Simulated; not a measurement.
Crystal: TaRu.

```
Ta Ru
1.0
     1.65412   -2.34161    0.00000
     1.65412    2.34161    0.00000
     0.00000    0.00000    4.16242
Ta Ru
1 1
Direct
  0.50000 0.50000 0.50000
  0.00000 0.00000 0.00000
```

The cell comes from a database or a generator and needn't be the stable form of this composition.

Program: an electronic-structure code. Alike in all runs: cell as given; k mesh 10 × 10 × 7; basis error allowed 0.001 eV/atom.

Order these runs on this cell by their pressure, lowest first.
A. level PBEsol; potentials or basis all-electron LAPW, scalar-relativistic; spin off; cutoff (eV) 296; smearing gaussian 0.1 eV
B. level LDA; potentials or basis all-electron LAPW, relativistic spinors; spin SOC, no magnetisation; cutoff (eV) 296; smearing methfessel-paxton 0.1 eV
C. level PBEsol; potentials or basis all-electron LAPW, non-relativistic; spin off; cutoff (eV) 294; smearing fermi-dirac 0.05 eV

B (-14.0 GPa), A (-8.7 GPa), C (-0.1 GPa).

Caveats: relativity is left out, which matters for the heavier elements (some runs).

Not every run made on this cell is shown here.

Wall-clock times with 2 atoms in the input: PBEsol single point, 56 s on one thread of Arm Neoverse V2; PBEsol band structure, 82 s on one thread of Arm Neoverse V1; LDA single point with spin-orbit coupling, 10 min on one thread of Arm Neoverse V2. This isn't a like-for-like benchmark. The hosts were shared with other jobs. The program was a development build.
